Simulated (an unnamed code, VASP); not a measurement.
# Sn24O47F (F_O): VASP beside the unnamed code

One calculation is typed for both programs; each brings its own data sets. How far apart do they land? The cell is taken from a series of runs on this material, whose earlier steps may have relaxed, scaled, displaced or heated it; both programs get it as it stands.

Main program and level: unnamed code; plane waves, with VASP 6.6.1 beside it; r2SCAN.

## (1) Set-up

The cell holds 72 atoms: 24 Sn, 47 O and 1 F. Its edges and angles: a = 9.516 Å, b = 9.516 Å, c = 9.602 Å, α = 90.0°, β = 90.0°, γ = 90.0°. It derives from SnO2 (SnO2 (P4_2/mnm)). Nearest the centre at fractional (0.403, 0.597, 0.500): F72 at 0.03 Å, Sn22 at 2.19 Å, Sn24 at 2.19 Å, Sn9 at 2.20 Å, O52 at 2.58 Å, O32 at 2.88 Å, O36 at 2.88 Å, O46 at 2.88 Å. The cell carries charge −1.

As a file:

```cif
data_structure
_symmetry_space_group_name_H-M 'P 1'
_symmetry_Int_Tables_number 1
_cell_length_a 9.5155
_cell_length_b 9.5155
_cell_length_c 9.6020
_cell_angle_alpha 90.000
_cell_angle_beta 90.000
_cell_angle_gamma 90.000
_cell_volume 869.42
loop_
_atom_site_label
_atom_site_type_symbol
_atom_site_fract_x
_atom_site_fract_y
_atom_site_fract_z
_atom_site_occupancy
Sn1 Sn 0.24965 0.25084 0.16674 1
Sn2 Sn 0.00297 0.99759 0.00014 1
Sn3 Sn 0.24920 0.25010 0.50018 1
Sn4 Sn 0.99728 0.00324 0.33215 1
Sn5 Sn 0.24967 0.25087 0.83368 1
Sn6 Sn 0.99733 0.00325 0.66813 1
Sn7 Sn 0.25088 0.74964 0.16744 1
Sn8 Sn 0.00001 0.50099 0.00013 1
Sn9 Sn 0.23964 0.76090 0.50015 1
Sn10 Sn 0.99977 0.50025 0.33359 1
Sn11 Sn 0.25091 0.74966 0.83286 1
Sn12 Sn 0.99975 0.50027 0.66669 1
Sn13 Sn 0.75229 0.24825 0.16553 1
Sn14 Sn 0.49955 0.00054 0.00016 1
Sn15 Sn 0.75000 0.25054 0.50013 1
Sn16 Sn 0.50030 0.00077 0.33360 1
Sn17 Sn 0.75229 0.24825 0.83475 1
Sn18 Sn 0.50026 0.00080 0.66670 1
Sn19 Sn 0.74968 0.75086 0.16659 1
Sn20 Sn 0.49846 0.50207 0.00014 1
Sn21 Sn 0.75044 0.75135 0.50009 1
Sn22 Sn 0.50817 0.49241 0.32599 1
Sn23 Sn 0.74969 0.75090 0.83354 1
Sn24 Sn 0.50813 0.49237 0.67428 1
O25 O 0.09772 0.40410 0.16721 1
O26 O 0.40219 0.09781 0.16740 1
O27 O 0.15303 0.15259 0.99994 1
O28 O 0.34707 0.34848 0.00048 1
O29 O 0.09661 0.40270 0.50018 1
O30 O 0.40198 0.09769 0.50015 1
O31 O 0.15216 0.15395 0.33301 1
O32 O 0.34767 0.35066 0.33516 1
O33 O 0.09774 0.40413 0.83310 1
O34 O 0.40222 0.09787 0.83298 1
O35 O 0.15221 0.15395 0.66687 1
O36 O 0.34778 0.35056 0.66584 1
O37 O 0.09813 0.90245 0.16883 1
O38 O 0.40405 0.59657 0.16909 1
O39 O 0.15403 0.65255 0.99987 1
O40 O 0.34806 0.84644 0.00042 1
O41 O 0.09188 0.90874 0.50013 1
O42 O 0.15500 0.65205 0.33584 1
O43 O 0.34865 0.84536 0.33642 1
O44 O 0.09819 0.90248 0.83146 1
O45 O 0.40394 0.59646 0.83119 1
O46 O 0.15508 0.65199 0.66389 1
O47 O 0.34856 0.84547 0.66443 1
O48 O 0.60024 0.40037 0.16107 1
O49 O 0.90362 0.09687 0.16504 1
O50 O 0.65406 0.15083 0.99990 1
O51 O 0.84978 0.34641 0.00037 1
O52 O 0.59516 0.40549 0.50013 1
O53 O 0.90127 0.09917 0.50015 1
O54 O 0.65162 0.15518 0.33288 1
O55 O 0.84533 0.34894 0.33338 1
O56 O 0.60024 0.40038 0.83921 1
O57 O 0.90363 0.09687 0.83523 1
O58 O 0.65151 0.15530 0.66690 1
O59 O 0.84543 0.34884 0.66739 1
O60 O 0.59648 0.90287 0.16718 1
O61 O 0.90261 0.59824 0.16730 1
O62 O 0.65200 0.65353 0.99980 1
O63 O 0.84803 0.84745 0.00034 1
O64 O 0.59791 0.90402 0.50014 1
O65 O 0.90284 0.59853 0.50010 1
O66 O 0.64992 0.65285 0.33444 1
O67 O 0.84664 0.84831 0.33340 1
O68 O 0.59649 0.90291 0.83306 1
O69 O 0.90264 0.59827 0.83290 1
O70 O 0.64983 0.65293 0.66512 1
O71 O 0.84668 0.84831 0.66728 1
F72 F 0.40098 0.59941 0.50017 1
```

## (2) VASP: single point, r2SCAN

With cell and atoms fixed, the geometry can't cause a difference; cores, projectors, grids and the points listed under the comparison can.

Lines of VASP's logs that name or quote its potential files are left out.

Contents of INCAR:

```
SYSTEM = Sn24O47F
PREC = Accurate
ENCUT = 580
EDIFF = 1E-06
NELM = 120
ISMEAR = -1
SIGMA = 0.01
LREAL = Auto
ALGO = Normal
METAGGA = R2SCAN
LASPH = .TRUE.
NELECT = 626
NBANDS = 368
LORBIT = 11
LWAVE = .FALSE.
LCHARG = .FALSE.
ISIF = 2
ISYM = 0
GGA_COMPAT = .FALSE.
EFERMI = MIDGAP
LMIXTAU = .TRUE.
KPAR = 4
```

Contents of POSCAR:

```
Sn24O47F
1.0
    9.5155030731      0.0000000000      0.0000000000
    0.0000000000      9.5155030731      0.0000000000
    0.0000000000      0.0000000000      9.6020443945
Sn O F
24 47 1
Direct
    0.2496489048      0.2508393769      0.1667366932
    0.0029679227      0.9975877663      0.0001384620
    0.2492021288      0.2500986213      0.5001821785
    0.9972809667      0.0032400895      0.3321542981
    0.2496678456      0.2508718769      0.8336751178
    0.9973323551      0.0032477816      0.6681268065
    0.2508836954      0.7496448795      0.1674449299
    0.0000067733      0.5009874753      0.0001343530
    0.2396407749      0.7608999009      0.5001481778
    0.9997711182      0.5002542522      0.3335862381
    0.2509078687      0.7496615174      0.8328571371
    0.9997495267      0.5002679086      0.6666856543
    0.7522860035      0.2482487034      0.1655258610
    0.4995515810      0.0005439605      0.0001563475
    0.7499999707      0.2505405425      0.5001340453
    0.5003007126      0.0007681667      0.3336020551
    0.7522921608      0.2482518825      0.8347451924
    0.5002589723      0.0007994258      0.6667037459
    0.7496838898      0.7508646839      0.1665919380
    0.4984611632      0.5020698251      0.0001397358
    0.7504382732      0.7513511282      0.5000870137
    0.5081705794      0.4924080847      0.3259859516
    0.7496917550      0.7509029796      0.8335356823
    0.5081297280      0.4923725689      0.6742818238
    0.0977221521      0.4041045983      0.1672135401
    0.4021917115      0.0978133516      0.1673952603
    0.1530344211      0.1525948378      0.9999363733
    0.3470732553      0.3484815642      0.0004807133
    0.0966083211      0.4026973253      0.5001754562
    0.4019840316      0.0976875570      0.5001538405
    0.1521563578      0.1539506560      0.3330055777
    0.3476737832      0.3506609303      0.3351560690
    0.0977410129      0.4041333603      0.8330960745
    0.4022176052      0.0978724708      0.8329801224
    0.1522132743      0.1539469982      0.6668650183
    0.3477799106      0.3505603532      0.6658441775
    0.0981286031      0.9024456949      0.1688345237
    0.4040524875      0.5965664799      0.1690924670
    0.1540342733      0.6525506424      0.9998729843
    0.3480586220      0.8464428093      0.0004183617
    0.0918783024      0.9087350670      0.5001299264
    0.1550042151      0.6520486290      0.3358358500
    0.3486522445      0.8453635756      0.3364215607
    0.0981860116      0.9024849141      0.8314559151
    0.4039445663      0.5964606194      0.8311851565
    0.1550750775      0.6519942792      0.6638869653
    0.3485618664      0.8454706778      0.6644320992
    0.6002421115      0.4003705096      0.1610659189
    0.9036195377      0.0968660271      0.1650369761
    0.6540600488      0.1508280024      0.9999019231
    0.8497797307      0.3464142169      0.0003734474
    0.5951583704      0.4054926040      0.5001263866
    0.9012730969      0.0991667358      0.5001501093
    0.6516242092      0.1551806293      0.3328805428
    0.8453315857      0.3489439480      0.3333786919
    0.6002408991      0.4003805396      0.8392088845
    0.9036281877      0.0968667889      0.8352323486
    0.6515090860      0.1553018790      0.6669026182
    0.8454293714      0.3488425909      0.6673886074
    0.5964759551      0.9028737593      0.1671792472
    0.9026097559      0.5982419823      0.1672988184
    0.6520044516      0.6535322896      0.9997984137
    0.8480265851      0.8474543012      0.0003375733
    0.5979136698      0.9040179440      0.5001397667
    0.9028431080      0.5985250391      0.5000993948
    0.6499166376      0.6528450838      0.3344380897
    0.8466360795      0.8483111256      0.3334006028
    0.5964937602      0.9029090234      0.8330599342
    0.9026429388      0.5982719653      0.8328965424
    0.6498269145      0.6529274268      0.6651182293
    0.8466840106      0.8483067821      0.6672774177
    0.4009757606      0.5994129587      0.5001655024
```

Contents of KPOINTS:

```
Points of the shifted mesh
8
Reciprocal
 0.2500000000  0.2500000000  0.2500000000 1
 0.2500000000  0.2500000000  0.7500000000 1
 0.2500000000  0.7500000000  0.2500000000 1
 0.2500000000  0.7500000000  0.7500000000 1
 0.7500000000  0.2500000000  0.2500000000 1
 0.7500000000  0.2500000000  0.7500000000 1
 0.7500000000  0.7500000000  0.2500000000 1
 0.7500000000  0.7500000000  0.7500000000 1
```

The projector-augmented-wave data sets are Sn_d, O and F (PBE family, release 64).

The run is started by

```
$ mpirun -np 8 vasp_std
```

Numbers of over 12 decimals in the logs are rounded to 6 here.

What it wrote:

```text
[banner, memory and clock lines left out]
running    8 mpi-ranks, on    1 nodes
[...]
|                                                                             |
|           W    W    AA    RRRRR   N    N  II  N    N   GGGG   !!!           |
|           W    W   A  A   R    R  NN   N  II  NN   N  G    G  !!!           |
|           W    W  A    A  R    R  N N  N  II  N N  N  G       !!!           |
|           W WW W  AAAAAA  RRRRR   N  N N  II  N  N N  G  GGG   !            |
|           WW  WW  A    A  R   R   N   NN  II  N   NN  G    G                |
|           W    W  A    A  R    R  N    N  II  N    N   GGGG   !!!           |
|                                                                             |
|     For optimal performance we recommend to set                             |
|       NCORE = 2 up to number-of-cores-per-socket                            |
|     NCORE specifies how many cores store one orbital (NPAR=cpu/NCORE).      |
|     This setting can greatly improve the performance of VASP for DFT.       |
[...]
DAV:   5    -0.123037779209E+04   -0.25230E+02   -0.24833E+02  7000   0.327E+01BRMIX: very serious problems
 the old and the new charge density differ
 old charge density:   625.00000 new  626.00000
BRMIX: very serious problems
 the old and the new charge density differ
 old charge density:   625.00000 new  626.00000
BRMIX: very serious problems
 the old and the new charge density differ
 old charge density:   625.00000 new  626.00000
BRMIX: very serious problems
 the old and the new charge density differ
 old charge density:   625.00000 new  626.00000
    0.540E+01
DAV:   6    -0.108653518415E+04    0.14384E+03   -0.18775E+02  8408   0.673E+01    0.239E+01
DAV:   7    -0.100797987579E+04    0.78555E+02   -0.41868E+01  8384   0.220E+01    0.116E+01
DAV:   8    -0.106734350622E+04   -0.59364E+02   -0.15085E+01  7928   0.158E+01    0.585E+00
DAV:   9    -0.996683752682E+03    0.70660E+02   -0.90140E+00  7472   0.850E+00    0.258E+00
[...]
DAV:  21    -0.100416487936E+04   -0.46605E-04   -0.20712E-05  5824   0.132E-02    0.432E-03
DAV:  22    -0.100416488427E+04   -0.49131E-05   -0.44567E-06  4944   0.640E-03    0.153E-03
DAV:  23    -0.100416488483E+04   -0.56201E-06   -0.77855E-07  3984   0.360E-03
   1 F= -.10041649E+04 E0= -.10041649E+04  d E =0.000000E+00
```

Parts of OUTCAR (step 2):

```text
 POSITION                                       TOTAL-FORCE (eV/Angst)
 -----------------------------------------------------------------------------------
      2.37553      2.38686      1.60101         0.004994     -0.002433      0.002346
      0.02824      9.49255      0.00133        -0.008268      0.004262      0.000088
      2.37128      2.37981      4.80277         0.004539     -0.005152      0.004338
      9.48963      0.03083      3.18936         0.007573     -0.010732      0.014392
      2.37572      2.38717      8.00499         0.004229     -0.001908     -0.006863
      9.49012      0.03090      6.41538         0.010125     -0.009890     -0.014433
      2.38728      7.13325      1.60781        -0.003553      0.004082     -0.002319
      0.00006      4.76715      0.00129        -0.005989     -0.004449      0.000225
      2.28030      7.24035      4.80245         0.008693     -0.007548     -0.001922
      9.51333      4.76017      3.20311         0.000913      0.002789     -0.004853
      2.38751      7.13341      7.99713        -0.004336      0.002767     -0.000372
      9.51312      4.76030      6.40155         0.004631     -0.000488     -0.000557
      7.15838      2.36221      1.58939        -0.001271      0.005294      0.002124
      4.75348      0.00518      0.00150        -0.003445      0.003379      0.000349
[...]
-----------------------------------------------------------------------------------
    total drift:                               -0.025203     -0.040947     -0.007671

  FREE ENERGIE OF THE ION-ELECTRON SYSTEM (eV)
  ---------------------------------------------------
  free  energy   TOTEN  =     -1004.1648848331 eV

  energy  without entropy=    -1004.1648848331  energy(sigma->0) =    -1004.16488483
```

The run ends at a pressure of 7.36 GPa, with forces up to 0.071 eV/Å.

## (3) the unnamed code: single point, r2SCAN

The unnamed code runs on its PAW soft_1 files.

The same cell, functional, mesh and smearing now go to the unnamed code.

Contents of input.yaml:

```yaml
crystal:
  checkpoint: "../qm1.relax.run"
  host: checkpoint
total_charge: -1
basis:
  ecutwfc: 500
  xc_grid: 2
hamiltonian:
  xc: r2scan
  pseudopotentials: { kind: paw, paw: { folder: soft_1 } }
kpoints:
  mp_grid: { grid: [2, 2, 2], shift: [0.5, 0.5, 0.5] }
scf:
  occupations: { method: fermi_dirac, width: 0.01 }
  max_iter: 60
output:
  forces: true
  eigenvalues: true
  charged_corrections:
    epsilon: [4.6, 4.6, 4.91]
    static_epsilon: [13.48, 13.48, 10.42]
    defect_position: [0.402971, 0.597029, 0.5]
  eigenstates: { localisation: true }
  populations: true
  band_densities: [{ bands: [v1, v1] }, { bands: [c1, c1] }]
  write_density: true
  write_potential: true
  volumetric_format: npy
checkpoint:
  read: "../qm1.relax.run"
  write: "../qm1.point.run"
  compress: false
  write_wavefunctions: false
  write_every: 100000
```

The run is started by

```
$ dft run input.yaml --threads 4 --pin off --max-ram 15073MiB --backend cpu --events-out ev --progress --plain --runs-dir out
```

What it wrote:

```text
crystal.checkpoint: the structure is that of <dir>, a `relax` run, at its step 5: its result, under r2scan at a charge of -1 e; 72 atoms read, 0 with a starting moment; crystal.structure_sha256 for this input is
Engine: dft, aarch64-unknown-linux-gnu
Pseudopotentials: kind: paw
Pseudopotential: Sn, paw, valence charge 14, recommended cutoff 500 eV (meta_gga), soft_1/Sn.paw
Pseudopotential: O, paw, valence charge 6, recommended cutoff 500 eV (meta_gga), soft_1/O.paw
Pseudopotential: F, paw, valence charge 7, recommended cutoff 500 eV (meta_gga), soft_1/F.paw
Functional definition: r2SCAN
  parameter k0 = 0.174
  parameter k1 = 0.065
  parameter a1 = 4.9479
  exchange = r2scan_x(k0 = k0, k1 = k1, a1 = a1)
  correlation = r2scan_c
Crystal: 72 atoms, lattice volume = 869.415 Å³
Basis set: ecut = 500 eV, 22119 PW (Γ), exchange–correlation on 144×144×144 points (8 copies of the dense FFT grid, shifted against one another)
Bands: 385, of which v1, the nominal top of the filled ones, is band 313 counted from 1 (312 counted from 0)
Symmetry: 1 space group operations
Space group: P1 (ITA 1), of the structure as read, at distance tolerance 9.5e-5 Å
k-points: 4 of 8 (time reversal used)
Non-local potential: Sn, projectors of the file, l = 0: 2, l = 1: 2, l = 2: 2, l = 3: 1
Non-local potential: O, projectors of the file, l = 0: 2, l = 1: 2, l = 2: 1
Non-local potential: F, projectors of the file, l = 0: 2, l = 1: 2, l = 2: 1
PAW form: soft (Blöchl's): semilocal exchange-correlation on the pseudo side does not see the compensation charge
PAW frozen core: Sn, regenerated for the run's functional (the file was generated under x = pbe(κ = 0.804, μ = 0.219515), c = pbe(β = 0.066725))
PAW frozen core: O, regenerated for the run's functional (the file was generated under x = pbe(κ = 0.804, μ = 0.219515), c = pbe(β = 0.066725))
PAW frozen core: F, regenerated for the run's functional (the file was generated under x = pbe(κ = 0.804, μ = 0.219515), c = pbe(β = 0.066725))
PAW one-centre angular grid: Sn, 590 points (default); XC on 160 Gauss nodes
PAW one-centre angular grid: O, 302 points (default); XC on 160 Gauss nodes
PAW one-centre angular grid: F, 302 points (default); XC on 160 Gauss nodes
Initial density: read from a saved state, or passed on in memory by an earlier SCF of this step, an earlier step, the calling program or the single point that the run made first
Initial wavefunctions: pseudopotential atomic-orbital guess — the wavefunctions supplied were not used: k-point sampling differs
Functional: x = r2scan, c = r2scan; τ floored in thin density (d = 2e-4 eV/Å³)
iter 1 solved again at ethr=9.22e-7 eV; its pass at ethr=3.10e-3 eV (dr2=5.77e-3 eV) is discarded
SCF iter   1: F=—  HF=-172459.719513 eV  |F-HF|=—  |Δ(HF+E_count)|=         —  Δρ=1.07e-3  dr2=5.29e-3  dr2_τ=2.73e-4  ethr=9.22e-7  ⟨swp⟩=6.0  Hψ=10961  notcnv=0
preconditioner: auto → Resta (q_TF=auto, 2.583 Å⁻¹)  ε∞=3.3  [insulator: Δε(μ)=1.456 eV  Ē_g=20.819 eV  σ=0.010 eV  W_gap=1.00  n_scr=250 (ndim 8)  ℏωp=31.5 eV  f_vac=0.028  D(μ)=0.00/eV (n_scr^D=0)  ε∞_Penn≈3.3]
SCF iter   2: F=—  HF=-172459.718589 eV  |F-HF|=—  |Δ(HF+E_count)|=   9.24e-4  Δρ=5.33e-4  dr2=7.88e-4  dr2_τ=1.31e-4  ethr=8.46e-7  ⟨swp⟩=2.0  Hψ=2292  notcnv=0
SCF iter   3: F=—  HF=-172459.718510 eV  |F-HF|=—  |Δ(HF+E_count)|=   7.90e-5  Δρ=2.24e-4  dr2=1.69e-4  dr2_τ=1.31e-5  ethr=1.26e-7  ⟨swp⟩=3.0  Hψ=2420  notcnv=0
SCF iter   4: F=—  HF=-172459.718508 eV  |F-HF|=—  |Δ(HF+E_count)|=   2.57e-6  Δρ=2.29e-5  dr2=4.29e-6  dr2_τ=2.87e-7  ethr=2.70e-8  ⟨swp⟩=2.0  Hψ=1924  notcnv=0
SCF iter   5: F=—  HF=-172459.719595 eV  |F-HF|=—  |Δ(HF+E_count)|=   1.09e-3  Δρ=8.46e-6  dr2=4.85e-7  dr2_τ=3.99e-8  ethr=6.86e-10  ⟨swp⟩=2.0  Hψ=2792  notcnv=0
SCF iter   6: F=—  HF=-172459.719595 eV  |F-HF|=—  |Δ(HF+E_count)|=   4.44e-8  Δρ=4.43e-6  dr2=1.26e-7  dr2_τ=1.39e-8  ethr=1.60e-11  ⟨swp⟩=14.0  Hψ=11670  notcnv=0
SCF iter   7: F=-172459.719595 eV  HF=-172459.719595 eV  |F-HF|=1.22e-9  |Δ(HF+E_count)|=   2.08e-8  Δρ=8.45e-7  dr2=5.28e-9  dr2_τ=4.95e-10  ethr=1.60e-11  ⟨swp⟩=9.0  Hψ=9110  notcnv=0
SCF 1 converged in 7 iterations: F = -172459.719595 eV  dr2 = 5.28e-9
  greatest PAW one-centre occupation: 0.995 electrons in one spin orbital (limit 2), on the Sn atom at site 36 (counted from 0), in its partial waves of l = 2
SCF converged after 7 iterations
Free energy (F): -172459.719595 eV
Harris-Foulkes:  -172459.719595 eV  (|F-HF|=1.22e-9)
Internal energy: -172459.719595 eV  (E = F + TS)
E sigma→0 (E₀):  -172459.719595 eV
Fermi energy:    12.446362 eV
--- Per-component energies (eV) ---
  E_band       = -1924.687530
  E_kinetic    = 12315.560792
  E_local      = -38476.069623  (includes V_loc(G=0)·N_el)
  E_nonlocal   = 6014.150500
  E_hartree    = 17551.856547
  E_xc         = -6179.522926
  E_vxc        = -6948.429664  (∫ρ·V_xc dr)
[...]
k-point 3: bands = [... 309 lower, 8.4499, 8.4510, 8.7650, 11.7007, 13.1899, 13.3309, 13.4384, 13.9349, ... 68 higher]
--- Löwdin populations: 72 sites ---
  site symbol       q [e]
     0     Sn     12.1919
     1     Sn     12.1823
     2      O      6.8698
     3      O      6.8692
     4      O      6.8702
     5      O      6.8700
     6     Sn     12.1921
     7     Sn     12.1797
     8      O      6.8710
     9      O      6.8714
    10      O      6.8704
    11      O      6.8679
    12     Sn     12.1918
    13     Sn     12.1797
    14      O      6.8698
    15      O      6.8692
    16      O      6.8704
    17      O      6.8679
    18     Sn     12.1929
    19     Sn     12.1875
    20      O      6.8699
    21      O      6.8653
    22      O      6.8681
    23      O      6.8681
[...]
64      O      6.8679
    65      O      6.8704
    66     Sn     12.1920
    67     Sn     12.1849
    68      O      6.8698
    69      O      6.8692
    70      O      6.8679
    71      O      6.8704
  spilling = 0.005002 (of n_electrons = 626.000000)
--- Band densities, each state counted as filled ---
  window                                       electrons  max residual (eV)  cut levels
  bands: [v1, v1]                               2.000000             2.9e-9           0
  bands: [c1, c1]                               2.000000             2.1e-4           0
```

It took 3 min on 4 threads of Arm Neoverse V2, shared host; peak memory 7.2 GiB.

Reading the cycles: dr2 is the Hartree energy of the density residual (eV), the measure of convergence; HF is the Harris–Foulkes estimate of the energy, which meets the free energy F at convergence.

## (4) Differences

Known differences besides the potentials themselves: VASP keeps PBE cores, the unnamed code makes them for the functional; the cutoff is 500 eV in the unnamed code and 580 eV in VASP (PREC = Accurate, projectors in real space). Total energies have different zeros and are not compared.

Compared:

```tsv
quantity	unnamed code	VASP	difference
gap on the k mesh (eV)	1.460	1.455	+0.005
```

Forces on 7 of the 72 atoms, those with the largest forces and the largest differences (eV/Å; atoms numbered as in POSCAR):

```tsv
atom	unnamed code x, y, z	VASP x, y, z
O38	-0.011, 0.005, -0.005	-0.045, 0.041, -0.005
O43	-0.009, -0.005, -0.035	0.025, 0.015, -0.044
O45	-0.006, 0.010, 0.005	-0.041, 0.046, 0.005
O46	0.006, 0.008, 0.035	-0.013, -0.026, 0.044
O48	0.004, -0.006, -0.003	0.039, -0.042, -0.028
O52	0.023, -0.025, 0.001	0.050, -0.050, 0.001
O56	0.006, -0.005, 0.003	0.041, -0.040, 0.029
```

The forces differ by 15 meV/Å r.m.s., which is 72.4 % of the r.m.s. force of 0.020 eV/Å (both taken over all components). A gap on the mesh is an upper bound, since the band edges may lie between its points. The cell carries a charge of -1 e against a uniform background, so its pressure also hangs on how the neutralising background is counted, and in a defect's cell a gap may be the spacing between its levels.

## (5) Results

```
r.m.s. force difference (single point, r2SCAN) : 15 meV/Å
```

The r.m.s. force difference is 15 meV/Å (single point, r2SCAN), beyond the 12 meV/Å picked in this series as the mark of a large difference. What causes the difference of the single point, r2SCAN pair stays open here. How closely two codes agree says nothing of how well the functional describes the real material.

[Lines on the potential files, build, host, timing and source positions are cut from VASP's logs without a mark.]

[Logs are printed without paths, hosts, clocks, repeated set-up lines and the standing remarks that a program may print on its own settings, such as how far it seeks lower states.]

[Hosts, paths, dates, database ids (printed as entryN), source tags and the programs' standing remarks are cut or masked in the printed files.]

[VASP runs that did not converge can be left out without a line of their own.]
